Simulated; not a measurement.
The system is Al2O3.

```
Al O
1.0
     2.39880    1.38495    4.46271
    -2.39880    1.38495    4.46271
     0.00000   -2.76990    4.46271
Al O
4 6
Cartesian
  0.0000 0.0000 9.2806
  0.0000 0.0000 4.1075
  0.0000 0.0000 6.6941
  0.0000 0.0000 0.0000
  -0.6910 -1.2973 5.4640
  -1.4690 -0.0502 7.9241
  0.7780 -1.2471 7.9241
  -0.7780 1.2471 5.4640
  1.4690 0.0502 5.4640
  0.6910 1.2973 7.9241
```

Measurements of this composition are mostly on another form, of space group No. 167.

```yaml
Program: an electronic-structure code
Task: relaxation of cell and atoms
Functional: PBE
Potentials_or_basis: built-in PAW earlier set
Cutoff: 1050 eV
Density_cutoff: 4200 eV
k_mesh: 7 × 7 × 7
Occupations: fermi-dirac, width 0.05 eV
Spin: no spin polarisation
```

At the start: volume 8.90 Å³/atom.

Q: How do energy, volume and symmetry change on relaxing?

A: It ends after 6 steps and the volume is 9.22 Å³/atom (+3.6 %); space group R-3 (No. 148, to 0.05 Å).

The path:
| step | energy change (eV) | largest force (eV/Å) | volume (Å³) |
| --- | --- | --- | --- |
| 1 | 0.0000 | 0.2520 | 88.96 |
| 2 | -0.0510 | 0.1366 | 90.27 |
| 3 | -0.0772 | 0.0355 | 92.08 |
| 4 | -0.0773 | 0.0207 | 92.18 |
| 5 | -0.0774 | 0.0034 | 92.17 |
| 6 | -0.0783 | 0.0035 | 92.17 |

Final structure:
```
Al O
1.0
     2.42497    1.40006    4.52444
    -2.42497    1.40006    4.52444
     0.00000   -2.80012    4.52444
Al O
4 6
Direct
  0.69315 0.69315 0.69315
  0.30685 0.30685 0.30685
  0.50000 0.50000 0.50000
  0.00000 0.00000 0.00000
  0.10760 0.39631 0.72045
  0.27955 0.89240 0.60369
  0.60369 0.27955 0.89240
  0.39631 0.72045 0.10760
  0.72045 0.10760 0.39631
  0.89240 0.60369 0.27955
```

Caveat: the plane-wave basis is chosen anew once the cell has moved, so the energies of steps on either side of that aren't comparable.

Time and hardware: the PBE cell relaxation behind this (10 atoms in its input) took 98 s on 4 threads of Arm Neoverse V2, with a peak memory of 1.3 GiB. Command: `dft run input.yaml --threads 4 --pin off --max-ram 11264MiB --backend cpu --events-out ev --progress --plain --runs-dir out`. The host was shared, so the time is rough. The program was a development build.
